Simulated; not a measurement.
**CsBH4: input, output and frames of a trajectory**

Computed with an electronic-structure code, DFT PBE, scalar-relativistic, plane waves, PAW. The runs took a 420 eV cutoff, a shifted (0.5, 0.5, 0.5 steps) 2×2×2 mesh and Fermi–Dirac smearing (0.02 eV). The mesh is coarse. No spin polarisation.

18 atoms, starting at 1.00 times the perfect crystal's volume (space group F-43m, the cell as given, not relaxed at this level); Nosé–Hoover thermostat at 200 K, fixed cell; 76 steps of 0.5 fs. The run is short and not equilibrated.

The calculation finished and met its thresholds.

Command:
```bash
dft run input.yaml --threads 4 --pin off --max-ram 5120MiB --backend cpu --events-out ev --progress --plain --runs-dir out
```

Input:
```yaml
crystal:
  lattice:
    - [-3.66598586, -3.66598586, 0.0]
    - [0.0, 0.0, 7.33197172]
    - [-3.66598586, 7.33197172, -3.66598586]
  atoms:
    - { symbol: Cs, position: [1.0, 0.0, 1.0] }
    - { symbol: Cs, position: [0.3333333333, 0.3333333333, 0.6666666667] }
    - { symbol: Cs, position: [0.6666666667, 0.6666666667, 0.3333333333] }
    - { symbol: B, position: [0.0, 0.5, 0.0] }
    - { symbol: B, position: [0.3333333333, 0.8333333333, 0.6666666667] }
    - { symbol: B, position: [0.6666666667, 0.1666666667, 0.3333333333] }
    - { symbol: H, position: [0.806756755, 0.5966216225, 1.0] }
    - { symbol: H, position: [0.1400900883, 0.9299549558, 0.6666666667] }
    - { symbol: H, position: [0.4734234217, 0.2632882892, 0.3333333333] }
    - { symbol: H, position: [0.935585585, 0.3389639625, 0.87117117] }
    - { symbol: H, position: [0.2689189183, 0.6722972958, 0.5378378367] }
    - { symbol: H, position: [0.6022522517, 0.0056306292, 0.2045045033] }
    - { symbol: H, position: [0.193243245, 0.5966216225, 1.0] }
    - { symbol: H, position: [0.5265765783, 0.9299549558, 0.6666666667] }
    - { symbol: H, position: [0.8599099117, 0.2632882892, 0.3333333333] }
    - { symbol: H, position: [0.064414415, 0.4677927925, 0.12882883] }
    - { symbol: H, position: [0.3977477483, 0.8011261258, 0.7954954967] }
    - { symbol: H, position: [0.7310810817, 0.1344594592, 0.4621621633] }
basis:
  ecutwfc: 420
kpoints:
  mp_grid: { grid: [2, 2, 2], shift: [0.5, 0.5, 0.5] }
hamiltonian:
  xc: pbe
scf:
  occupations: { method: fermi_dirac, width: 0.02 }
  lower_state_search: "off"
  convergence: { dr2_threshold: 1.0e-07 }
output:
  forces: true
  stress: true
md:
  timestep: 0.5
  n_steps: 76
  ensemble: nvt_nose_hoover
  temperature: 200.0
  initial_velocities: maxwell_boltzmann
  seed: 22115
```

Output (its end):
```
...
SCF converged after 5 iterations
Free energy (F): -17677.546283 eV
Harris-Foulkes:  -17677.546283 eV  (|F-HF|=7.33e-9)
Internal energy: -17677.546283 eV  (E = F + TS)
E sigma→0 (E₀):  -17677.546283 eV
Fermi energy:    2.557772 eV
--- Per-component energies (eV) ---
  E_band       = -276.286902
  E_kinetic    = 742.942990
  E_local      = -1276.164921  (includes V_loc(G=0)·N_el)
  E_nonlocal   = 143.756279
  E_hartree    = 414.198819
  E_xc         = -730.502758
  E_vxc        = -636.688363  (∫ρ·V_xc dr)
  E_paw        = -15442.667221  (= ΣΔE_a)
  E_vpaw       = -78.514838  (= ΣTr[D̂ρ^β])
  E_aug_tail   = -0.015745  (compensation charges beyond the density's cutoff)
  E_ewald      = -1529.093727
  E_smearing   = -0.000000  (= −TS)
  E_closure    = 0.000000  (closes the sum)
  Σ components = -17677.546283   (vs F -17677.546283, Δ=0.00e0)
--- Forces (eV/Å), atoms counted from 1 ---
  atom   1  Cs     0.06440051    -0.14437020    -0.15878020
  atom   2  Cs    -0.02558634     0.00724545     0.05538437
  atom   3  Cs     0.05464369    -0.10041146     0.09556241
  atom   4  B      0.85548957     0.57599362     0.09069204
  atom   5  B     -0.45038371     0.25789083     0.35055900
  atom   6  B     -0.16478466    -0.19915437    -0.72738179
  atom   7  H     -0.10120617    -0.07754722    -0.04860986
  atom   8  H      0.29818952     0.49435112    -0.01712232
  atom   9  H     -0.39887628    -0.31189828    -0.01234840
  atom  10  H     -0.09029018    -0.37683494     0.36850127
  atom  11  H      0.12546781    -0.39078165    -0.10215248
  atom  12  H     -0.50833539     0.24407232     0.44274774
  atom  13  H     -0.17797228    -0.27459294    -0.13555064
  atom  14  H     -0.06707957    -0.46599509    -0.19897115
  atom  15  H      0.82427895     0.40228735    -0.03702656
  atom  16  H     -0.51617010     0.20922200    -0.04236123
  atom  17  H     -0.01600231     0.21929961    -0.11485705
  atom  18  H      0.29421766    -0.06883636     0.19169385
  max |Σ_I F_I| component: 6.02e-5 eV/Å
--- Stress (GPa, compression-positive) ---
        0.111609      -0.284428       0.390540
       -0.284424       0.952320      -0.079459
        0.390539      -0.079457       0.156586
  P = ⅓ Tr σ = 0.4068 GPa (4.068 kbar)
--- MD trajectory: 76 steps, t = 0.0 → 38.0 fs ---
  final state: T = 81.9 K   F+E_penalty+E_count = -17677.54628265 eV   E_kin = 0.179994 eV
  conserved energy: peak-to-peak 1.631e-3 eV (9.063e-5 eV/atom) over 38.0 fs
```

Frames along the run (Å, eV/Å; dE is the potential energy from the first frame):

```xyz
18
Lattice="-3.666 -3.666 0.000 0.000 0.000 7.332 -3.666 7.332 -3.666" Properties=species:S:1:pos:R:3:forces:R:3 pbc="T T T" time_fs=0.00 dE_eV=0.0000 T_K=200
Cs   -7.332    3.666   -3.666    0.000    0.000   -0.001
Cs   -3.666    3.666    0.000    0.000    0.000   -0.001
Cs   -3.666    0.000    3.666    0.000    0.000   -0.001
B     0.000    0.000    3.666    0.000    0.000   -0.008
B    -3.666    3.666    3.666    0.000    0.000   -0.008
B    -3.666    0.000    0.000    0.000    0.000   -0.008
H    -6.624    4.374    0.708    0.052    0.052    0.053
H    -2.958    4.374    4.374    0.052    0.052    0.053
H    -2.958    0.708    0.708    0.052    0.052    0.053
H    -6.624    2.958   -0.708    0.049   -0.049   -0.049
H    -2.958    2.958    2.958    0.049   -0.049   -0.049
H    -2.958   -0.708   -0.708    0.049   -0.049   -0.049
H    -4.374    6.624    0.708   -0.052   -0.052    0.053
H    -4.374    2.958    4.374   -0.052   -0.052    0.053
H    -4.374   -0.708    0.708   -0.052   -0.052    0.053
H    -0.708    0.708    2.958   -0.049    0.049   -0.049
H    -4.374    4.374    2.958   -0.049    0.049   -0.049
H    -4.374    0.708   -0.708   -0.049    0.049   -0.049
18
Lattice="-3.666 -3.666 0.000 0.000 0.000 7.332 -3.666 7.332 -3.666" Properties=species:S:1:pos:R:3:forces:R:3 pbc="T T T" time_fs=3.50 dE_eV=0.2068 T_K=107
Cs   -7.334    3.671   -3.663   -0.007    0.002   -0.017
Cs   -3.665    3.663   -0.004    0.006   -0.008    0.003
Cs   -3.666    0.002    3.667    0.018    0.000    0.011
B    -0.002   -0.020    3.654   -0.261    0.551   -0.241
B    -3.654    3.648    3.662    0.256    0.399    0.269
B    -3.666   -0.010    0.023   -0.056    0.577   -0.407
H    -6.613    4.352    0.691    0.053    0.082    0.012
H    -2.941    4.369    4.443   -0.367   -0.241   -0.700
H    -2.950    0.692    0.689    0.156    0.314    0.507
H    -6.617    3.024   -0.794   -0.035   -0.324    0.207
H    -2.899    2.971    2.910   -0.429    0.152    0.482
H    -2.959   -0.668   -0.667    0.473   -0.623   -0.573
H    -4.359    6.619    0.764    0.130    0.066   -0.488
H    -4.357    2.988    4.447    0.151   -0.186   -0.382
H    -4.411   -0.690    0.638   -0.425   -0.647    0.797
H    -0.691    0.741    2.908    0.102   -0.386    0.546
H    -4.421    4.336    2.943    0.371   -0.105    0.301
H    -4.374    0.675   -0.682   -0.137    0.380   -0.327
18
Lattice="-3.666 -3.666 0.000 0.000 0.000 7.332 -3.666 7.332 -3.666" Properties=species:S:1:pos:R:3:forces:R:3 pbc="T T T" time_fs=7.00 dE_eV=0.2191 T_K=101
Cs   -7.337    3.675   -3.661    0.025   -0.033   -0.038
Cs   -3.664    3.660   -0.007   -0.021    0.014    0.008
Cs   -3.666    0.003    3.668    0.020   -0.003    0.024
B    -0.005   -0.035    3.639    0.370    0.685   -0.230
B    -3.640    3.633    3.660   -0.068    0.352    0.471
B    -3.666   -0.015    0.042   -0.181   -0.013   -0.503
H    -6.597    4.338    0.674   -0.023   -0.005   -0.074
H    -2.961    4.341    4.440   -0.078    0.106   -0.524
H    -2.930    0.704    0.720   -0.279   -0.088    0.224
H    -6.615    3.054   -0.855   -0.145   -0.387    0.440
H    -2.884    2.997    2.912   -0.244   -0.146    0.305
H    -2.917   -0.689   -0.680   -0.196   -0.077    0.069
H    -4.333    6.619    0.767   -0.011   -0.119   -0.467
H    -4.324    2.995    4.479    0.111   -0.370   -0.465
H    -4.482   -0.731    0.645    0.477    0.066    0.226
H    -0.667    0.735    2.915   -0.210   -0.183    0.398
H    -4.429    4.289    2.960    0.255    0.085    0.163
H    -4.386    0.680   -0.687    0.200    0.117   -0.026
18
Lattice="-3.666 -3.666 0.000 0.000 0.000 7.332 -3.666 7.332 -3.666" Properties=species:S:1:pos:R:3:forces:R:3 pbc="T T T" time_fs=10.50 dE_eV=0.2361 T_K=94
Cs   -7.339    3.680   -3.658    0.049   -0.067   -0.057
Cs   -3.663    3.657   -0.011   -0.034    0.029    0.008
Cs   -3.666    0.005    3.668    0.016   -0.018    0.038
B    -0.005   -0.042    3.622    0.956    0.444    0.033
B    -3.627    3.622    3.663   -0.544   -0.015    0.371
B    -3.669   -0.019    0.056   -0.135   -0.298   -0.451
H    -6.583    4.325    0.650   -0.025   -0.032   -0.027
H    -2.986    4.329    4.381    0.517    0.697    0.250
H    -2.940    0.708    0.778   -0.468   -0.375   -0.131
H    -6.628    3.040   -0.869   -0.069   -0.361    0.291
H    -2.894    3.005    2.944    0.280   -0.542   -0.263
H    -2.895   -0.720   -0.687   -0.567    0.337    0.505
H    -4.308    6.604    0.721   -0.266   -0.382   -0.033
H    -4.280    2.960    4.460   -0.091   -0.464   -0.159
H    -4.504   -0.769    0.681    0.852    0.506   -0.204
H    -0.668    0.712    2.964   -0.619    0.336   -0.176
H    -4.411    4.253    2.992   -0.192    0.361   -0.243
H    -4.375    0.698   -0.696    0.340   -0.156    0.248
18
Lattice="-3.666 -3.666 0.000 0.000 0.000 7.332 -3.666 7.332 -3.666" Properties=species:S:1:pos:R:3:forces:R:3 pbc="T T T" time_fs=14.00 dE_eV=0.0368 T_K=184
Cs   -7.342    3.685   -3.656    0.015   -0.056   -0.063
Cs   -3.662    3.654   -0.015    0.007   -0.006    0.013
Cs   -3.666    0.006    3.669    0.022   -0.059    0.050
B     0.005   -0.045    3.606    0.172    0.272    0.128
B    -3.619    3.611    3.671   -0.110    0.035    0.105
B    -3.672   -0.027    0.065    0.022    0.012   -0.216
H    -6.571    4.308    0.624    0.029    0.021    0.121
H    -2.961    4.386    4.342    0.189    0.160    0.155
H    -2.998    0.674    0.825   -0.032   -0.076   -0.048
H    -6.648    2.985   -0.851    0.049   -0.190   -0.078
H    -2.880    2.957    2.955    0.078   -0.127   -0.141
H    -2.930   -0.719   -0.644   -0.037    0.036    0.107
H    -4.311    6.549    0.666   -0.099   -0.107    0.061
H    -4.245    2.875    4.422   -0.087   -0.116    0.060
H    -4.437   -0.757    0.700    0.083    0.057    0.026
H    -0.733    0.718    3.000   -0.162    0.036   -0.133
H    -4.410    4.254    3.001   -0.121    0.114   -0.203
H    -4.331    0.703   -0.681   -0.019   -0.007    0.055
18
Lattice="-3.666 -3.666 0.000 0.000 0.000 7.332 -3.666 7.332 -3.666" Properties=species:S:1:pos:R:3:forces:R:3 pbc="T T T" time_fs=17.50 dE_eV=0.2179 T_K=103
Cs   -7.344    3.689   -3.653   -0.029   -0.033   -0.068
Cs   -3.661    3.651   -0.018    0.053   -0.055    0.020
Cs   -3.665    0.008    3.670    0.027   -0.120    0.060
B     0.016   -0.045    3.590   -0.770   -0.106    0.079
B    -3.612    3.601    3.679    0.342    0.201   -0.227
B    -3.676   -0.034    0.072    0.092    0.530    0.039
H    -6.556    4.293    0.611   -0.002    0.011    0.148
H    -2.916    4.460    4.319   -0.409   -0.718   -0.170
H    -3.059    0.632    0.868    0.479    0.334    0.140
H    -6.665    2.910   -0.839   -0.009    0.212   -0.188
H    -2.857    2.897    2.950   -0.299    0.484    0.183
H    -2.966   -0.717   -0.590    0.695   -0.462   -0.496
H    -4.323    6.485    0.617    0.214    0.391    0.011
H    -4.218    2.779    4.388    0.055    0.472    0.087
H    -4.363   -0.741    0.725   -0.845   -0.570    0.403
H    -0.814    0.727    3.021    0.576   -0.438    0.061
H    -4.420    4.266    2.989    0.236   -0.330    0.124
H    -4.289    0.707   -0.660   -0.406    0.196   -0.207
18
Lattice="-3.666 -3.666 0.000 0.000 0.000 7.332 -3.666 7.332 -3.666" Properties=species:S:1:pos:R:3:forces:R:3 pbc="T T T" time_fs=20.50 dE_eV=0.2588 T_K=84
Cs   -7.346    3.693   -3.651   -0.019   -0.054   -0.076
Cs   -3.660    3.649   -0.022    0.053   -0.062    0.027
Cs   -3.665    0.009    3.671    0.022   -0.158    0.076
B     0.020   -0.045    3.578   -0.617   -0.509    0.152
B    -3.603    3.594    3.684    0.241    0.060   -0.413
B    -3.678   -0.036    0.078    0.090   -0.024    0.366
H    -6.544    4.281    0.612   -0.101   -0.069    0.029
H    -2.909    4.464    4.287   -0.348   -0.690    0.022
H    -3.073    0.622    0.913    0.385    0.198   -0.168
H    -6.680    2.862   -0.845   -0.052    0.510   -0.137
H    -2.861    2.884    2.959   -0.168    0.477    0.060
H    -2.943   -0.749   -0.582    0.276   -0.021   -0.142
H    -4.317    6.461    0.578    0.197    0.424    0.188
H    -4.192    2.736    4.368    0.014    0.636    0.209
H    -4.366   -0.769    0.776   -0.450   -0.063   -0.179
H    -0.838    0.700    3.042    0.588   -0.258   -0.109
H    -4.410    4.250    2.987    0.176   -0.346    0.132
H    -4.285    0.726   -0.658   -0.288   -0.050   -0.036
18
Lattice="-3.666 -3.666 0.000 0.000 0.000 7.332 -3.666 7.332 -3.666" Properties=species:S:1:pos:R:3:forces:R:3 pbc="T T T" time_fs=24.00 dE_eV=0.2783 T_K=76
Cs   -7.349    3.698   -3.649    0.025   -0.101   -0.087
Cs   -3.659    3.646   -0.025    0.023   -0.035    0.033
Cs   -3.665    0.011    3.672    0.018   -0.158    0.094
B     0.019   -0.051    3.565    0.242   -0.738    0.418
B    -3.592    3.586    3.687   -0.272   -0.346   -0.474
B    -3.680   -0.039    0.089    0.165   -0.521    0.506
H    -6.541    4.260    0.617   -0.114   -0.058   -0.083
H    -2.932    4.405    4.259    0.319    0.234    0.614
H    -3.051    0.629    0.945    0.015   -0.120   -0.557
H    -6.701    2.860   -0.868    0.090    0.433   -0.159
H    -2.879    2.915    2.971    0.339   -0.068   -0.388
H    -2.892   -0.785   -0.584   -0.446    0.563    0.348
H    -4.292    6.474    0.555   -0.104    0.014    0.492
H    -4.162    2.749    4.369   -0.202    0.272    0.429
H    -4.413   -0.806    0.813    0.220    0.534   -0.728
H    -0.810    0.647    3.051   -0.107    0.450   -0.530
H    -4.385    4.199    2.995   -0.270    0.047   -0.171
H    -4.310    0.739   -0.656    0.059   -0.403    0.243
18
Lattice="-3.666 -3.666 0.000 0.000 0.000 7.332 -3.666 7.332 -3.666" Properties=species:S:1:pos:R:3:forces:R:3 pbc="T T T" time_fs=27.50 dE_eV=0.1382 T_K=140
Cs   -7.351    3.702   -3.646    0.032   -0.105   -0.107
Cs   -3.658    3.642   -0.029    0.013   -0.025    0.035
Cs   -3.665    0.012    3.673    0.030   -0.138    0.091
B     0.020   -0.064    3.556    0.037   -0.359    0.358
B    -3.582    3.574    3.684   -0.191   -0.234   -0.326
B    -3.680   -0.047    0.105    0.122   -0.237    0.230
H    -6.549    4.234    0.613    0.045    0.128   -0.055
H    -2.924    4.366    4.295    0.307    0.429    0.431
H    -3.025    0.626    0.919   -0.066   -0.042   -0.277
H    -6.711    2.905   -0.910    0.267    0.034   -0.163
H    -2.863    2.941    2.944    0.307   -0.257   -0.243
H    -2.885   -0.764   -0.552   -0.341    0.289    0.110
H    -4.277    6.491    0.585   -0.197   -0.143    0.327
H    -4.153    2.794    4.417   -0.205   -0.077    0.282
H    -4.441   -0.789    0.774    0.194    0.262   -0.321
H    -0.786    0.640    3.004   -0.147    0.425   -0.301
H    -4.388    4.151    2.986   -0.316    0.270   -0.152
H    -4.330    0.710   -0.631    0.109   -0.220    0.080
18
Lattice="-3.666 -3.666 0.000 0.000 0.000 7.332 -3.666 7.332 -3.666" Properties=species:S:1:pos:R:3:forces:R:3 pbc="T T T" time_fs=31.00 dE_eV=0.1927 T_K=117
Cs   -7.354    3.706   -3.644    0.007   -0.082   -0.134
Cs   -3.656    3.639   -0.033    0.021   -0.037    0.043
Cs   -3.665    0.013    3.675    0.055   -0.123    0.080
B     0.021   -0.082    3.551   -0.629    0.161   -0.029
B    -3.574    3.560    3.677    0.206    0.284    0.067
B    -3.679   -0.057    0.123    0.044    0.560   -0.194
H    -6.553    4.221    0.603    0.113    0.223   -0.048
H    -2.887    4.368    4.373   -0.376   -0.221   -0.492
H    -3.003    0.621    0.864    0.073    0.274    0.341
H    -6.693    2.957   -0.967    0.139   -0.179    0.174
H    -2.816    2.943    2.894   -0.268    0.018    0.430
H    -2.911   -0.714   -0.512    0.366   -0.512   -0.571
H    -4.282    6.496    0.648    0.043    0.099   -0.304
H    -4.165    2.835    4.494    0.110   -0.047   -0.323
H    -4.454   -0.747    0.703   -0.389   -0.549    0.603
H    -0.775    0.675    2.926    0.338   -0.237    0.417
H    -4.421    4.130    2.964    0.209    0.096    0.271
H    -4.341    0.659   -0.599   -0.064    0.272   -0.332
18
Lattice="-3.666 -3.666 0.000 0.000 0.000 7.332 -3.666 7.332 -3.666" Properties=species:S:1:pos:R:3:forces:R:3 pbc="T T T" time_fs=34.50 dE_eV=0.2915 T_K=73
Cs   -7.356    3.711   -3.642    0.022   -0.097   -0.159
Cs   -3.655    3.636   -0.036    0.004   -0.023    0.054
Cs   -3.664    0.014    3.676    0.065   -0.109    0.084
B     0.016   -0.097    3.546   -0.137    0.501   -0.157
B    -3.565    3.549    3.672    0.026    0.467    0.383
B    -3.677   -0.063    0.140   -0.087    0.333   -0.481
H    -6.546    4.233    0.585   -0.031    0.069   -0.129
H    -2.887    4.351    4.402   -0.382   -0.206   -0.703
H    -2.976    0.642    0.842   -0.117    0.117    0.369
H    -6.660    2.989   -1.004   -0.099   -0.251    0.529
H    -2.796    2.943    2.888   -0.366   -0.018    0.506
H    -2.906   -0.714   -0.529    0.111   -0.382   -0.312
H    -4.283    6.510    0.681    0.091    0.078   -0.542
H    -4.166    2.868    4.536    0.209   -0.156   -0.597
H    -4.499   -0.758    0.691    0.077   -0.295    0.531
H    -0.731    0.689    2.891    0.166   -0.340    0.542
H    -4.434    4.122    2.970    0.392    0.035    0.328
H    -4.355    0.634   -0.600    0.057    0.277   -0.247
18
Lattice="-3.666 -3.666 0.000 0.000 0.000 7.332 -3.666 7.332 -3.666" Properties=species:S:1:pos:R:3:forces:R:3 pbc="T T T" time_fs=38.00 dE_eV=0.2740 T_K=82
Cs   -7.359    3.715   -3.640    0.064   -0.144   -0.159
Cs   -3.654    3.633   -0.040   -0.026    0.007    0.055
Cs   -3.664    0.015    3.677    0.055   -0.100    0.096
B     0.010   -0.108    3.540    0.855    0.576    0.091
B    -3.555    3.543    3.670   -0.450    0.258    0.351
B    -3.676   -0.064    0.151   -0.165   -0.199   -0.727
H    -6.541    4.252    0.555   -0.101   -0.078   -0.049
H    -2.924    4.317    4.357    0.298    0.494   -0.017
H    -2.965    0.675    0.860   -0.399   -0.312   -0.012
H    -6.635    2.991   -0.984   -0.090   -0.377    0.369
H    -2.812    2.937    2.935    0.125   -0.391   -0.102
H    -2.890   -0.755   -0.578   -0.508    0.244    0.443
H    -4.278    6.529    0.656   -0.178   -0.275   -0.136
H    -4.147    2.882    4.515   -0.067   -0.466   -0.199
H    -4.534   -0.799    0.737    0.824    0.402   -0.037
H    -0.673    0.670    2.913   -0.516    0.209   -0.042
H    -4.407    4.121    3.009   -0.016    0.219   -0.115
H    -4.362    0.638   -0.627    0.294   -0.069    0.192
```

Wall-clock times with 18 atoms in the input: PBE single point, 1.7 s; PBE dynamics run, 64 s. They ran on 4 threads (processor not recorded). The times give a sense of scale, and aren't a controlled comparison. The program was a development build.
